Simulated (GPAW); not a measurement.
MgB2:

```
CELL_PARAMETERS angstrom
3.08500 0.00000 0.00000
-1.54250 2.67169 0.00000
0.00000 0.00000 3.52300
ATOMIC_POSITIONS crystal
Mg 0.00000 0.00000 0.00000
B 0.66667 0.33333 0.50000
B 0.33333 0.66667 0.50000
```

* Program: GPAW 26.7.0
* Task: relaxation of cell and atoms
* Functional: PBEsol
* Dispersion: D3(BJ)
* Potentials or basis: PAW data sets generated in the run's folder for this functional
* Cutoff: 800 eV
* Basis: pw
* k mesh: 7 × 7 × 6
* Occupations: fermi-dirac, width 0.05 eV
* Spin: no spin polarisation

At the start: pressure -7.2 GPa; volume 9.68 Å³/atom.

Problem. Where does the relaxation end?

Solution. Over 7 steps the energy falls by 10.1 meV/atom and the volume is 9.23 Å³/atom (-4.6 %); space group P6/mmm (No. 191, to 0.05 Å).

Step by step:
```csv
step,energy change (eV),largest force (eV/Å),pressure (GPa),volume (Å³)
1,0.0000,0.0000,-7.22,29.04
2,-0.0076,0.0000,-6.33,28.86
3,-0.0299,0.0000,0.15,27.68
4,-0.0301,0.0000,-0.11,27.72
5,-0.0302,0.0000,-0.31,27.75
6,-0.0304,0.0000,-0.36,27.74
7,-0.0304,0.0000,-0.18,27.69
```

Final structure:
```xyz
3
Lattice="3.0384 0.0000 0.0000 -1.5192 2.6314 0.0000 0.0000 0.0000 3.4639" Properties=species:S:1:pos:R:3 pbc="T T T"
Mg    0.0000    0.0000    0.0000
B     1.5192    0.8771    1.7319
B     0.0000    1.7542    1.7319
```

Caveat: the real-space grid changes only in steps as the cell moves; pairwise dispersion overbinds metals, which lowers pressure and volume.

Cost: the PBEsol+D3(BJ) cell relaxation behind this (3 atoms in its input) took 2.5 min of wall time on one thread of Intel Xeon at 2.5 GHz (Skylake/Cascade Lake). The host was shared, so the time is rough.
